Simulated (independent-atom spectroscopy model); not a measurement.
**Ba₃P₂O₈: microprobe k-ratios**

Material: Ba₃P₂O₈, density 5.258 g/cm³ (from a cell in the Crystallography Open Database). Simulated microprobe data: single-scattering Monte Carlo (8000 tracks, Dirac elastic cross sections, Joy-Luo stopping), k-ratios against notional pure-element standards, absorption on the way out, no fluorescence or Coster-Kronig feeding. H to Be give no line. Absorption of lines under 1 keV comes from tables that are poor there, so their k-ratios are uncertain by tens of per cent; lines near an edge of the matrix are ill-defined too.

Beam 20 keV at normal incidence, take-off angle 52.5°.

```tsv
line	mass share (%)	k-ratio	k / mass fraction	escaping fraction	mean depth (nm)
Ba Lα	68.4	0.607	0.89	0.92	480
P Kα	10.3	0.0737	0.72	0.58	540
O Kα	21.3	0.143	0.67	0.32	590
```

Run: 0.95 s of CPU time on 1 thread of Intel(R) Xeon(R) Processor @ 2.60GHz (shared host), peak memory 0.87 GiB. The time includes the standards where they had not yet been cached.
